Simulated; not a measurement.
MnBr2:

```
Br Mn
1.0
     3.82000    0.00000    0.00000
    -1.91000    3.30822    0.00000
     0.00000    0.00000    6.19000
Br Mn
2 1
Direct
  0.66667 0.33333 0.75000
  0.33333 0.66667 0.25000
  0.00000 0.00000 0.00000
```

- Program: an electronic-structure code
- Task: relaxation of cell and atoms
- Functional: PBEsol
- Potentials or basis: all-electron LAPW, scalar-relativistic
- Basis error allowed: 0.002 eV/atom
- k mesh: 8 × 8 × 5
- Occupations: fermi-dirac, width 0.05 eV
- Spin: collinear spin, ferromagnetic start
- Starting moments: [0.0, 0.0, 4.0] μB

At the start: volume 26.08 Å³/atom.

Q: How do energy, volume and symmetry change on relaxing?

A: Over 8 steps the energy falls by 11.0 meV/atom and the volume is 27.23 Å³/atom (+4.4 %); space group P-3m1 (No. 164, to 0.05 Å); moment 5.00 μB per cell.

Step by step:
```csv
step,energy change (eV),largest force (eV/Å),volume (Å³)
1,0.0000,0.3992,78.23
2,-0.0266,0.0551,79.87
3,-0.0300,0.0063,79.67
4,-0.0319,0.0082,80.00
5,-0.0324,0.0046,80.57
6,-0.0327,0.0012,81.34
7,-0.0328,0.0002,81.68
8,-0.0329,0.0002,81.68
```

Final structure:
```
Br Mn
1.0
     3.80100    0.00000    0.00000
    -1.90050    3.29176    0.00000
     0.00000    0.00000    6.52818
Br Mn
2 1
Direct
  0.66667 0.33333 0.77045
  0.33333 0.66667 0.22955
  0.00000 0.00000 0.00000
```

Caveat: this functional lacks dispersion, which binds the layers, so the pressure and a relaxed spacing across them are unreliable.

The PBEsol cell relaxation behind this (3 atoms in its input) took 3 min of wall time on 4 threads of Intel Xeon at 2.5 GHz (Skylake/Cascade Lake), with a peak memory of 0.66 GiB. Command: `dft run input.yaml --threads 4 --pin off --max-ram 12288MiB --backend cpu --events-out ev --progress --plain --runs-dir out`. The host was shared, so the time is rough. The program was a development build.
